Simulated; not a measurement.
Ti2Cd under changes of volume

One of the cells (18.359 Å³/atom); the others are scaled copies at fixed shape and fractional positions:

```
CELL_PARAMETERS angstrom
-1.43250 1.43250 6.71000
1.43250 -1.43250 6.71000
1.43250 1.43250 -6.71000
ATOMIC_POSITIONS crystal
Cd 0.00000 0.00000 0.00000
Ti 0.67600 0.67600 0.00000
Ti 0.32400 0.32400 0.00000
```

| Property | Result |
| --- | --- |
| Program | unnamed code |
| Functional | PBE |
| Potentials or basis | built-in PAW |
| Cutoff | 420 eV (not typed: the program's choice for these potentials) |
| k mesh | 13 × 13 × 13 |
| Occupations | fermi-dirac, width 0.05 eV |
| Spin | no spin polarisation |

```csv
volume (Å³/atom),energy over the lowest point (meV/atom),pressure (GPa),largest force (eV/Å)
17.258,24.66,7.3,0.037
17.625,10.94,4.7,0.043
17.992,?,?,?
18.359,0.00,0.3,0.190
18.726,1.71,-1.7,0.257
19.093,7.59,-3.4,0.320
19.461,17.21,-4.9,0.380
```

Task: What does the run at 17.992 Å³/atom give?

Result: Energy over the lowest point 2.91 meV/atom; pressure 2.4 GPa; largest force 0.118 eV/Å.

Worked out: A Birch-Murnaghan fit of order 3 (a polynomial in V^(-2/3)) to the other rows has its minimum at 18.40 Å³/atom with B0 = V·E''(V) = 100 GPa and B' = 4.3 at fixed shape and positions, which overstates the stiffness. It gives 2.91 meV/atom at 17.992 Å³/atom, against the run's 2.91, and -dE/dV = 2.3 GPa, against 2.4.

Energies are extrapolated to zero smearing.

Cost: 7 timed runs behind this (PBE single point; inputs of 3 atoms) took 5.4 to 12 s of wall time each (median 5.9 s), on 2 threads of Intel Xeon at 2.7 GHz. Launch command: `dft run input.yaml --threads 2 --pin off --max-ram 5120MiB --backend cpu --events-out ev --progress --plain --runs-dir out`. The hosts were shared, and the program was a development build.
